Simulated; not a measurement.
## All-electron card of NaTaO$_{3}$

```yaml
crystal:
  lattice:
    - [3.93100, 0.00000, 0.00000]
    - [0.00000, 3.93100, 0.00000]
    - [0.00000, 0.00000, 3.93100]
  atoms:
    - { symbol: Na, position: [0.00000, 0.00000, 0.00000] }
    - { symbol: Ta, position: [0.50000, 0.50000, 0.50000] }
    - { symbol: O, position: [0.50000, 0.50000, 0.00000] }
    - { symbol: O, position: [0.00000, 0.50000, 0.50000] }
    - { symbol: O, position: [0.50000, 0.00000, 0.50000] }
```

Atoms are numbered in the order listed.

The cell comes from COD entry 1542125, which wasn't checked; take it as a given geometry.

Spin–orbit coupling is left out, though it moves levels of the heavy atoms by tenths of an eV or more.

All numbers are computed: DFT, PBE, all-electron LAPW, scalar-relativistic; DFT, PBE, PAW with the program's default frozen-core files, scalar-relativistic; DFT, PBE, all-electron PAW with datasets made for the crystal, scalar-relativistic.

For LAPW: a Γ-centred 5×5×5 k mesh, Fermi–Dirac smearing of 0.03 eV, basis error target 0.5 meV/atom, no spin polarisation. PAW takes a cutoff of 420 eV at this cell. The crystal-made all-electron datasets (AE datasets) take a cutoff of 540 eV at this cell. The runs share mesh, smearing and spin set-up. Values come from LAPW unless marked.

No spin–orbit coupling: at heavy atoms the gradients can be off by tens of per cent for that reason.

- Löwdin charges (with 0.16 e of the cell spilling out of the atomic basis, so their sizes and signs hang on that basis): Na1 0.78, Ta2 1.59, O3 -0.74 e
- Volume per atom: 12.15 Å³

(1) Give the computed value. Smallest direct gap on the path.

(2) Field gradients Vzz (crystal-made datasets): what does the calculation give?

(3) Predict this quantity. Pressure at this cell.

(4) Give the computed value. Bader charges (from the PAW run).

(5) Predict this quantity. Band gap.

## Answers

(1) 3.12 eV.

(2) Na1 0 (under 0.004), Ta2 0 (under 0.004), O3 0.95 (η = 0.00) in 10²¹ V/m².

(3) 73.5 kbar.

(4) Na1 +0.89, Ta2 +2.95, O3 -1.28 e.

(5) 2.42 eV, indirect from R (0.5, 0.5, 0.5) to Γ.

Run times: 3 timed runs behind this (inputs of 5 atoms) needed 37 to 48 s of wall time each, on 2 threads (processor not recorded). The program was a development build.
